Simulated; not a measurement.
**SrTa₂O₆: ¹⁷O NMR of the central transition**

Cell: an entry of the Crystallography Open Database (COD), its atoms then relaxed with PBE in this cell.

Space group Pnma (No. 62); a = 11.0130, b = 7.6320, c = 5.6210 Å.

```csv
site,Wyckoff,site symmetry,x,y,z
Sr,4c,.m.,0.9611,0.2500,0.4609
Ta,8d,1,0.1428,0.0043,0.0369
O13,4c,.m.,0.3524,0.2500,0.4672
O17,8d,1,0.2120,0.5515,0.3626
O25,8d,1,0.9749,0.5357,0.2194
O33,4c,.m.,0.3704,0.7500,0.6443
```

One atom of each set is listed.

Method: Kohn–Sham DFT, PBE, plane waves and PAW, scalar-relativistic, 420 eV cutoff, Γ-centred 2×3×4 k-points, Fermi–Dirac smearing 0.02 eV.

¹⁷O has I = 5/2 and Q = -25.58 mb (Pyykkö 2018); at 21.1 T its Larmor frequency is ν₀ = 121.8 MHz. Only the quadrupole interaction is simulated: positions count from each site's isotropic chemical shift, and J coupling is left out, as are shift anisotropy and dipolar coupling, which fast spinning averages.

The O sites: O13 (4 atoms; 2 Ta at 1.98 Å, angle 157°; also 1 Sr at 2.69 Å); O17 (8 atoms; 2 Ta at 1.91–2.03 Å, angle 138°; also 1 Sr at 2.63 Å); O25 (8 atoms; 2 Ta at 1.95–2.14 Å, angle 102°; also 2 Sr at 2.53–2.57 Å); O33 (4 atoms; 2 Ta at 1.98 Å, angle 143°; also 1 Sr at 2.57 Å).

Fitted components of the simulated spectrum:

```
component  |C_Q| (MHz)     η
        A        0.771  0.76
        B         1.01  0.67
        C         1.15  0.38
        D         1.41  0.67
```

Task: Which site most likely gives which component?

Result: By the calculation, A is O25, B is O13, C is O33, D is O17. At O33 V_zz runs parallel to the line that joins its two neighbours (within 1°). Like point charges on the first shell alone (each adding as 1/d³) would give another order (O25 < O17 < O33 < O13): the covalent part of each bond and the atoms beyond the first shell count as well.

Without spin–orbit coupling the gradients at and beside Ta can be off by some per cent, at some sites by more.

The relaxation (6 steps) took 2.1 min of wall time (2.1 min of CPU time) and 1.4 GiB at its peak, on 1 thread of AMD EPYC 9R45 (Zen 5) (x86_64; 16 cores open to the job, memory cap 3.0 GiB, no GPU), a shared host with a load of 0.2 a core.
